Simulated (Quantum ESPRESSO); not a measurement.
Runs of Quantum ESPRESSO 7.5 on TaSe2. The cell holds a slab with vacuum, 6 atoms: a = 3.437 Å, b = 3.437 Å, c = 24.605 Å, α = 90.00°, β = 90.00°, γ = 120.00°. 

```tsv
smearing	gap on the mesh (eV)	largest force (eV/Å)	work function (eV)
methfessel-paxton 0.05 eV	none	1.24	4.62
methfessel-paxton 0.025 eV	none	1.23	4.61
methfessel-paxton 0.1 eV	none	1.25	4.63
methfessel-paxton 0.01 eV	none	(a)	4.61
methfessel-paxton 0.2 eV	none	1.25	4.63
```

Alike in all rows: task work function; level PBE; potentials or basis PseudoDojo 0.4.1 SR PBE standard; no spin polarisation; cell as given; k mesh 7 × 7 × 1; cutoff (eV) 1170.

**Question.** Fill in the values left out.

**Answer.** (a) 1.22.

Caveats: the cell's inner coordinates are idealised or old, which leaves forces on the atoms.

A k mesh can miss the band edges, and the runs leave out spin-orbit coupling on Se, Ta.

A gap of «none» marks a metal or a gap under the smearing width.

Cost: 5 timed runs behind this took 3 to 3.4 min of wall time each (median 3.2 min), on 2 MPI ranks of Arm Neoverse V1. The hosts were shared with other jobs.
